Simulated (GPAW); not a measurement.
# InAs (F-43m) in GPAW: a series of runs

Aim: see how the results for InAs move with the level of theory and the settings. Levels: PBE, LDA. Tasks: equation of state, one-shot levels on a semilocal density, band structure.

Program: GPAW 26.7.0. These are calculated values, not measurements. Logs are shortened: lines on timing, memory, paths and dates and some standing lists are left out, and cuts for length are marked. The log counts tension as positive stress, the text compression.

**Experimental background.**

From a printed reference work, data compilation, for a bulk crystal of InAs at 4.2 K: band gap 0.418 eV (direct).

The runs below are set against these values where they give the same quantity.

## (1) Starting point

It takes space group F-43m (No. 216, cubic). Conventional cell: a = 6.036 Å, b = 6.036 Å, c = 6.036 Å, α = 90.00°, β = 90.00°, γ = 90.00°. Around In (site symmetry -43m) lie 4 As at 2.61 Å. Around As (site symmetry -43m) lie 4 In at 2.61 Å.

## (2) Equation of state, PBE

run.py reads:

```python
from ase.eos import EquationOfState
from ase.io import Trajectory
from ase.spacegroup import crystal
from ase.units import GPa
from gpaw import GPAW

# In 4a
# As 4c
atoms = crystal(['In', 'As'],
                basis=[[0.0, 0.0, 0.0],
                       [0.25, 0.25, 0.25]],
                spacegroup=216, setting=1,  # F-43m
                cellpar=[6.036, 6.036, 6.036, 90.0, 90.0, 90.0],
                primitive_cell=True)

traj = Trajectory('eos.traj', 'w')
volumes, energies = [], []
for x in [0.94, 0.96, 0.98, 1.0, 1.02, 1.04, 1.06]:
    a = atoms.copy()
    a.set_cell(atoms.cell * x**(1 / 3), scale_atoms=True)
    calc = GPAW(mode='lcao',
                h=0.18,
                basis='szp(dzp)',
                xc='PBE',
                kpts={'size': (6, 6, 6), 'gamma': True},
                occupations={'name': 'fermi-dirac', 'width': 0.05},
                convergence={'density': 1e-05, 'energy': 1e-05},
                maxiter=150,
                txt=f'eos-{x:.2f}.txt')
    a.calc = calc
    energies.append(a.get_potential_energy(force_consistent=True))
    volumes.append(a.get_volume())
    calc.write(f'eos-{x:.2f}.gpw')
    traj.write(a)
    print(f'{x:.2f} {volumes[-1]:10.4f} A^3 {energies[-1]:14.6f} eV', flush=True)

v0, e0, B = EquationOfState(volumes, energies, eos='birchmurnaghan').fit()
print(f'V0 = {v0:.4f} A^3, E0 = {e0:.6f} eV, B0 = {B / GPa:.2f} GPa')
```

Potentials or basis: GPAW PAW data sets (gpaw-data 1.2.1), lcao:szp(dzp).

Launch:

```
$ OMP_NUM_THREADS=1 python run.py
```

What it wrote:

```text
__  _  _
 | _ |_)|_||  |
 |__||  | ||/\| - 26.7.0

Input parameters:
  mode=LCAO(),
  basis={'default': 'szp(dzp)'},
  convergence={'density': 1e-05, 'energy': 1e-05},
  h=0.18,
  kpts=MonkhorstPack(size=(6, 6, 6), gamma=True),
  maxiter=150,
  occupations=Occupations(name='fermi-dirac', width=0.05),
  xc=XC(name='PBE')

           As

       In

Atoms  # Å, Bohr magnetons
|   | symbol |        x |        y |        z |    initial magnetic moments |
|---|--------|----------|----------|----------|-----------------------------|
| 0 |     In | 0.000000 | 0.000000 | 0.000000 | ( 0.0000,  0.0000,  0.0000) |
| 1 |     As | 1.478195 | 1.478195 | 1.478195 | ( 0.0000,  0.0000,  0.0000) |

Unit cell  # Å
| periodic |        x |        y |        z |  lengths |    angles |
|----------|----------|----------|----------|----------|-----------|
|      yes | 0.000000 | 2.956391 | 2.956391 | 4.180968 | 60.000000 |
|      yes | 2.956391 | 0.000000 | 2.956391 | 4.180968 | 60.000000 |
|      yes | 2.956391 | 2.956391 | 0.000000 | 4.180968 | 60.000000 |

Number of symmetries: 24
Symmetry operations  # r_c * U_cc + t_c -> r_c
|    | kind |            matrix            |
|----|------|------------------------------|
|  0 |  E   |  1, 0, 0,  0, 1, 0,  0, 0, 1 |
|  1 |  σ   |  1, 0, 0,  0, 0, 1,  0, 1, 0 |
|  2 |  σ   |  1, 0,-1,  0, 1,-1,  0, 0,-1 |
|  3 |  C3  |  1, 0,-1,  0, 0,-1,  0, 1,-1 |
|  4 |  C3  |  1,-1, 0,  0,-1, 1,  0,-1, 0 |
|  5 |  σ   |  1,-1, 0,  0,-1, 0,  0,-1, 1 |
|  6 |  σ   |  0, 1, 0,  1, 0, 0,  0, 0, 1 |
|  7 |  C3  |  0, 1, 0,  0, 0, 1,  1, 0, 0 |
|  8 |  C2  |  0, 1,-1,  1, 0,-1,  0, 0,-1 |
|  9 |  S4  |  0, 1,-1,  0, 0,-1,  1, 0,-1 |
| 10 |  C3  |  0, 0, 1,  1, 0, 0,  0, 1, 0 |
| 11 |  σ   |  0, 0, 1,  0, 1, 0,  1, 0, 0 |
| 12 |  S4  |  0, 0,-1,  1, 0,-1,  0, 1,-1 |
| 13 |  C3  |  0, 0,-1,  0, 1,-1,  1, 0,-1 |
| 14 |  S4  |  0,-1, 1,  1,-1, 0,  0,-1, 0 |
| 15 |  C2  |  0,-1, 1,  0,-1, 0,  1,-1, 0 |
| 16 |  C3  |  0,-1, 0,  1,-1, 0,  0,-1, 1 |
| 17 |  S4  |  0,-1, 0,  0,-1, 1,  1,-1, 0 |
| 18 |  S4  | -1, 1, 0, -1, 0, 1, -1, 0, 0 |
| 19 |  C3  | -1, 1, 0, -1, 0, 0, -1, 0, 1 |
| 20 |  C3  | -1, 0, 1, -1, 1, 0, -1, 0, 0 |
| 21 |  S4  | -1, 0, 1, -1, 0, 0, -1, 1, 0 |
| 22 |  σ   | -1, 0, 0, -1, 1, 0, -1, 0, 1 |
| 23 |  C2  | -1, 0, 0, -1, 0, 1, -1, 1, 0 |

BZ-sampling:
  Number of BZ points: 216
  Number of IBZ points: 16

  Monkhorst-Pack size: [6, 6, 6]
  Monkhorst-Pack shift: [0.08333333333333333, 0.08333333333333333, 0.08333333333333333]

K-points  # in reciprocal-cell coordinates
|     |                                coordinates |     weight |
|-----|--------------------------------------------|------------|
|   0 | (  0.00000000,   0.00000000,   0.00000000) | 0.00462963 |
|   1 | (  0.16666667,   0.16666667,   0.00000000) | 0.02777778 |
|   2 | (  0.16666667,   0.16666667,   0.16666667) | 0.03703704 |
|   3 | (  0.33333333,   0.16666667,   0.16666667) | 0.05555556 |
|   4 | (  0.33333333,   0.33333333,  -0.33333333) | 0.05555556 |
|   5 | (  0.33333333,   0.33333333,   0.00000000) | 0.02777778 |
|   6 | (  0.33333333,   0.33333333,   0.16666667) | 0.11111111 |
|   7 | (  0.33333333,   0.33333333,   0.33333333) | 0.03703704 |
|   8 | (  0.50000000,   0.33333333,  -0.33333333) | 0.11111111 |
|   9 | (  0.50000000,   0.33333333,  -0.16666667) | 0.05555556 |
| ... |                                            |            |
|  15 | (  0.50000000,   0.50000000,   0.50000000) | 0.01851852 |

basis functions: 23
Spin-components: 1 (collinear spins)
Bands:           13
Projectors:      11
Spin-degeneracy: 2
Datatype:        <class 'complex'>

Parallelization:
  kpt:    1
  domain: 1
  band:   1

Density:
  Valence electrons: 18.0
  Components: 1
  Grid points: [20 20 20]
  Charge: 0.0  # |e|

Potential:
  Grid points: [20 20 20]

species:
  In:
    name:    Indium
    Z:       49.0
    valence: 13
    core:    36
    charge:  0.0  # [|e|]
    compensation charges:
      type: gauss
      rc: 0.36  # [Å]
      lmax: 2
    cutoffs:
      filter: 2.09  # [Å]
      core: 2.48  # [Å]
    projectors
    | kind |    occ | energy [eV] | rcut [Å] |
    |------|--------|-------------|----------|
    |   5s |  2.000 |      -8.203 |    1.185 |
    |   5p |  1.000 |      -2.521 |    1.244 |
    |   4d | 10.000 |     -18.629 |    1.148 |
    |    s |        |      19.008 |    1.185 |
    |    p |        |      24.691 |    1.244 |
    |    d |        |       8.583 |    1.148 |

    LCAO basis set for In:
      Name: szp(dzp)
      File: <dir>
      Number of radial functions: 4
      Number of spherical harmonics: 14
        l=0, rc=7.7188 Bohr: 5s-sz confined orbital
        l=1, rc=10.7500 Bohr: 5p-sz confined orbital
        l=2, rc=4.4219 Bohr: 4d-sz confined orbital
[... 85 lines left out ...]
|  0 |  E   |  1, 0, 0,  0, 1, 0,  0, 0, 1 |
|  1 |  σ   |  1, 0, 0,  0, 0, 1,  0, 1, 0 |
|  2 |  σ   |  1, 0,-1,  0, 1,-1,  0, 0,-1 |
|  3 |  C3  |  1, 0,-1,  0, 0,-1,  0, 1,-1 |
|  4 |  C3  |  1,-1, 0,  0,-1, 1,  0,-1, 0 |
|  5 |  σ   |  1,-1, 0,  0,-1, 0,  0,-1, 1 |
|  6 |  σ   |  0, 1, 0,  1, 0, 0,  0, 0, 1 |
|  7 |  C3  |  0, 1, 0,  0, 0, 1,  1, 0, 0 |
|  8 |  C2  |  0, 1,-1,  1, 0,-1,  0, 0,-1 |
|  9 |  S4  |  0, 1,-1,  0, 0,-1,  1, 0,-1 |
| 10 |  C3  |  0, 0, 1,  1, 0, 0,  0, 1, 0 |
| 11 |  σ   |  0, 0, 1,  0, 1, 0,  1, 0, 0 |
| 12 |  S4  |  0, 0,-1,  1, 0,-1,  0, 1,-1 |
| 13 |  C3  |  0, 0,-1,  0, 1,-1,  1, 0,-1 |
| 14 |  S4  |  0,-1, 1,  1,-1, 0,  0,-1, 0 |
| 15 |  C2  |  0,-1, 1,  0,-1, 0,  1,-1, 0 |
| 16 |  C3  |  0,-1, 0,  1,-1, 0,  0,-1, 1 |
| 17 |  S4  |  0,-1, 0,  0,-1, 1,  1,-1, 0 |
| 18 |  S4  | -1, 1, 0, -1, 0, 1, -1, 0, 0 |
| 19 |  C3  | -1, 1, 0, -1, 0, 0, -1, 0, 1 |
| 20 |  C3  | -1, 0, 1, -1, 1, 0, -1, 0, 0 |
| 21 |  S4  | -1, 0, 1, -1, 0, 0, -1, 1, 0 |
| 22 |  σ   | -1, 0, 0, -1, 1, 0, -1, 0, 1 |
| 23 |  C2  | -1, 0, 0, -1, 0, 1, -1, 1, 0 |

BZ-sampling:
  Number of BZ points: 216
  Number of IBZ points: 16

  Monkhorst-Pack size: [6, 6, 6]
  Monkhorst-Pack shift: [0.08333333333333333, 0.08333333333333333, 0.08333333333333333]

K-points  # in reciprocal-cell coordinates
|     |                                coordinates |     weight |
|-----|--------------------------------------------|------------|
|   0 | (  0.00000000,   0.00000000,   0.00000000) | 0.00462963 |
|   1 | (  0.16666667,   0.16666667,   0.00000000) | 0.02777778 |
|   2 | (  0.16666667,   0.16666667,   0.16666667) | 0.03703704 |
|   3 | (  0.33333333,   0.16666667,   0.16666667) | 0.05555556 |
|   4 | (  0.33333333,   0.33333333,  -0.33333333) | 0.05555556 |
|   5 | (  0.33333333,   0.33333333,   0.00000000) | 0.02777778 |
|   6 | (  0.33333333,   0.33333333,   0.16666667) | 0.11111111 |
|   7 | (  0.33333333,   0.33333333,   0.33333333) | 0.03703704 |
|   8 | (  0.50000000,   0.33333333,  -0.33333333) | 0.11111111 |
|   9 | (  0.50000000,   0.33333333,  -0.16666667) | 0.05555556 |
| ... |                                            |            |
|  15 | (  0.50000000,   0.50000000,   0.50000000) | 0.01851852 |

basis functions: 23
Spin-components: 1 (collinear spins)
Bands:           13
Projectors:      11
Spin-degeneracy: 2
Datatype:        <class 'complex'>

Parallelization:
  kpt:    1
  domain: 1
  band:   1

Density:
  Valence electrons: 18.0
  Components: 1
  Grid points: [20 20 20]
  Charge: 0.0  # |e|

Potential:
  Grid points: [20 20 20]

species:
  In:
    name:    Indium
    Z:       49.0
    valence: 13
    core:    36
    charge:  0.0  # [|e|]
    compensation charges:
      type: gauss
      rc: 0.36  # [Å]
      lmax: 2
    cutoffs:
      filter: 2.09  # [Å]
      core: 2.48  # [Å]
    projectors
    | kind |    occ | energy [eV] | rcut [Å] |
    |------|--------|-------------|----------|
    |   5s |  2.000 |      -8.203 |    1.185 |
    |   5p |  1.000 |      -2.521 |    1.244 |
    |   4d | 10.000 |     -18.629 |    1.148 |
    |    s |        |      19.008 |    1.185 |
    |    p |        |      24.691 |    1.244 |
    |    d |        |       8.583 |    1.148 |

    LCAO basis set for In:
      Name: szp(dzp)
      File: <dir>
      Number of radial functions: 4
      Number of spherical harmonics: 14
        l=0, rc=7.7188 Bohr: 5s-sz confined orbital
        l=1, rc=10.7500 Bohr: 5p-sz confined orbital
        l=2, rc=4.4219 Bohr: 4d-sz confined orbital
        l=2, rc=10.7500 Bohr: d-type Gaussian polarization
      Number of RI-basis functions 0

  As:
    name:    Arsenic
    Z:       33.0
    valence: 5
    core:    28
    charge:  0.0  # [|e|]
    compensation charges:
      type: gauss
      rc: 0.33  # [Å]
      lmax: 2
    cutoffs:
      filter: 1.87  # [Å]
      core: 2.96  # [Å]
    projectors
    | kind |    occ | energy [eV] | rcut [Å] |
    |------|--------|-------------|----------|
    |   4s |  2.000 |     -14.487 |    1.058 |
    |   4p |  3.000 |      -5.196 |    1.058 |
    |    s |        |      12.725 |    1.058 |
    |    p |        |      22.016 |    1.058 |
    |    d |        |       0.000 |    1.058 |

    LCAO basis set for As:
      Name: szp(dzp)
      File: <dir>
      Number of radial functions: 3
      Number of spherical harmonics: 9
        l=0, rc=6.1250 Bohr: 4s-sz confined orbital
        l=1, rc=7.9531 Bohr: 4p-sz confined orbital
        l=2, rc=7.9531 Bohr: d-type Gaussian polarization
      Number of RI-basis functions 0

Reference energy: -221478.393260  # eV

eigensolver:
  <gpaw.new.lcao.eigensolver.LCAOEigensolver object>
density mixing:
  MSR1-Mixer
  Pratt-step length: 0.05
  Maximum mixing coefficient: 0.75
  Old densities: 10
  SVD Regularization: 0.005
  Good broyden scale: 1.0
  Trust region scale: 1.0
  Backstep threshold: 4.0
  History deletion threshold: 6.0
  Fourier metric: weight=20.0, sigma=0.015

occupation numbers:
  Fermi-Dirac:
    width: 0.0500  # eV

FastPoissonSolver using
    Stencil: 12*3+1=37 point O(h^6) finite-difference Laplacian
    FFT axes: [np.int64(0), np.int64(1), np.int64(2)]
    FST axes: []

xc functional:
  name: PBE with 2 nearest neighbor stencil
interpolation: tri-quintic # 5. degree polynomial

convergence criteria:
[... 6 lines left out ...]
|iter     | |      energy | eigst |  dens |
|---------|-|-------------|-------|-------|
|iter:   1| |   -7.102734 |      c|       |
|iter:   2| |   -7.055069 |      c| -1.28 |
|iter:   3| |   -6.858277 |      c| -1.31 |
|iter:   4| |   -6.857245 |      c| -1.85 |
|iter:   5| |   -6.857118 |      c| -2.29 |
|iter:   6| |   -6.857111c|      c| -3.51 |
|iter:   7| |   -6.857111c|      c| -4.39 |
|iter:   8| |   -6.857111c|      c| -4.82 |
|iter:   9| |   -6.857111c|      c| -6.77c|

Converged in 9 steps
Energy contributions relative to reference atoms: (reference = -221478.393260)

Energy contributions:
  Kinetic:           6.584443
  Coulomb:          -4.353898
  Zero:              0.114334
  External:          0.000000
  Xc:               -9.201774
  Entropy:          -0.000432
  Spinorbit:         0.000000
  ----------------------------
  Free energy:      -6.857327
  Extrapolated:     -6.857111

dipole moment: (-23.416242, -23.416242, -23.416242)  # |e|*Ang

Fermi level: 5.559
Eigenvalues  # (at kpt = [0.000, 0.000, 0.000])
| band index |      eig [eV] | occ [0-2] |
|------------|---------------|-----------|
|          0 |        -9.552 |     2.000 |
|          1 |        -9.552 |     2.000 |
|          2 |        -9.550 |     2.000 |
|          3 |        -9.393 |     2.000 |
|          4 |        -9.393 |     2.000 |
|          5 |        -6.910 |     2.000 |
|          6 |         5.404 |     1.913 |
|          7 |         5.404 |     1.913 |
|          8 |         5.404 |     1.913 |
|          9 |         5.653 |     0.262 |
|         10 |         9.578 |     0.000 |
|         11 |         9.579 |     0.000 |
|         12 |         9.579 |     0.000 |

Gap: 0.249 eV
Transition (v -> c):
  (s=0, k=0, n=8, [0.00, 0.00, 0.00]) -> (s=0, k=0, n=9, [0.00, 0.00, 0.00])
No difference between direct/indirect transitions
# Writing to eos-0.94.gpw (mode='')
```

Run time: 2.8 min. Hardware: 1 thread of Arm Neoverse V1, shared host; peak memory 0.29 GiB.

The run converged, but some of its settings lie outside the range that counts as converged, so its numbers aren't taken as properties of the crystal.

What came out:

```
Equilibrium volume : 29.84 Å³/atom (rough: see the caveat)
Bulk modulus       : 51 GPa (rough)
```

Caveat: the minimum lies near or beyond the end of the volumes run; the basis of atomic orbitals isn't converged, which shifts pressures, moduli and gaps.

(Continued in part 2 of 2.)
